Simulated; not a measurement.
SrCa3: what symmetry allows forces and stress to be

```xyz
4
Lattice="0.0000 4.5549 4.4872 4.4872 0.0000 4.4872 4.4872 4.5549 0.0000" Properties=species:S:1:pos:R:3 pbc="T T T"
Sr    0.0000    0.0198    0.0000
Ca    2.2436    2.1891    2.2436
Ca    6.7307    6.7440    6.7307
Ca    4.4872    4.7119    4.4872
```

Computed with DFT PBE, scalar-relativistic, plane waves, PAW.

Settings: cutoff 420 eV, Γ-centred mesh 8×8×8 on the computed 4-atom cell, Gaussian smearing of 0.10 eV; no spin polarisation.

This distorted cell has space group I4mm, with 8 operations.

Task: Without a calculation: in which directions can each atom feel a force?

Result: A force must be left unchanged by every operation that keeps its atom in place, so it lies in the space that those operations leave fixed. Atoms that the group maps onto each other feel forces of one size.
```tsv
atom	site symmetry	operations at the site	equivalent to atom	allowed force (Cartesian)
Sr1	4mm	8	1	along (0.00, 1.00, 0.00)
Ca2	2mm.	4	2	along (0.00, 1.00, 0.00)
Ca3	2mm.	4	2	along (0.00, 1.00, 0.00)
Ca4	4mm	8	4	along (0.00, 1.00, 0.00)
```

That leaves 3 independent force components of 12, tied by 1 condition that the forces sum to zero, so 2 remain. A relaxation in this cell that keeps the symmetry moves the atoms in these directions alone.

Task: And the stress tensor?

Result: It must be invariant under the point group, which leaves 2 independent components: yz, xz, xy vanish; xx = zz.

Task: Do the computed values obey this?

Result: Yes. Forces (eV/Å):
```
Sr1  0.000 -0.213  0.000
Ca2  0.000  0.312  0.000
Ca3  0.000  0.312  0.000
Ca4  0.000 -0.411  0.000
```

Stress (GPa, compression positive, xx yy zz yz xz xy): -0.16 -0.26 -0.16 0.00 0.00 0.00. The program imposes the same operations on density, forces and stress, so this confirms the analysis and is no independent test of the calculation.

Time and hardware: the PBE single point behind this (4 atoms in its input) needed 15 s of wall time on one thread (processor not recorded). The program was a development build.
